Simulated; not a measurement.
# HBr: moving Br off its site

HBr, Fmmm, a = 5.555 Å, b = 5.640 Å, c = 6.063 Å (as given, not relaxed at this level: -8.0 GPa). The structure is a COD entry; whether it is the stable form wasn't checked. The program: r2SCAN, PAW, 500 eV, Γ-centred 14×14×14 mesh on 2 atoms, Gaussian smearing 0.15 eV; no spin polarisation.

```
CELL_PARAMETERS angstrom
0.00000 2.82000 3.03150
2.77750 0.00000 3.03150
2.77750 2.82000 0.00000
ATOMIC_POSITIONS crystal
H 0.00000 0.00000 0.00000
Br 0.50000 0.50000 0.50000
```

Atom 2 (Br) moves by x along the unit vector (1.000, 0.000, 0.000), with its periodic images; all else is held. y is the free energy of the cell over the start, F the force along the path summed over the moved atoms. Symmetry makes y even in x.

```
 x (Å) y (meV) F (eV/Å)
-0.200        ?         ?
-0.100    -26.0     -0.52
 0.000      0.0      0.00
 0.025     -1.6      0.13
 0.050     -6.5      0.26
 0.075    -14.7      0.39
 0.125    -40.5      0.64
 0.150    -58.0      0.76
 0.175    -78.7      0.89
```

Question: Fit y = c2 x² + c4 x⁴ to the energies of the other rows, give the force constant, and predict energy and force of the missing row.

Answer: Least squares on the rows shown. y = −2613 x² + 1446 x⁴. The force constant is 2 c2 = -5.23 eV/Å², negative: the site is a maximum along this line, for the cell as given, at -8.0 GPa (for all images moving together, not for a lone atom). The force −dy/dx at the missing row is -1.00 eV/Å (computed -1.01). At x = -0.200 the fit asked for gives -102.2 meV. The run gave -102.3 meV, so the fit is 0.1 meV too high, a small miss on the scale of the series.

Run times: 9 of the runs behind this (r2SCAN single point; inputs of 2 atoms) needed 30 to 53 s of wall time each (median 37 s), on one thread of Arm Neoverse V1. Launch command: `dft run input.yaml --threads 1 --pin off --max-ram 2560MiB --backend cpu --events-out ev --progress --plain --runs-dir out`. The hosts were shared with other jobs. The program was a development build.
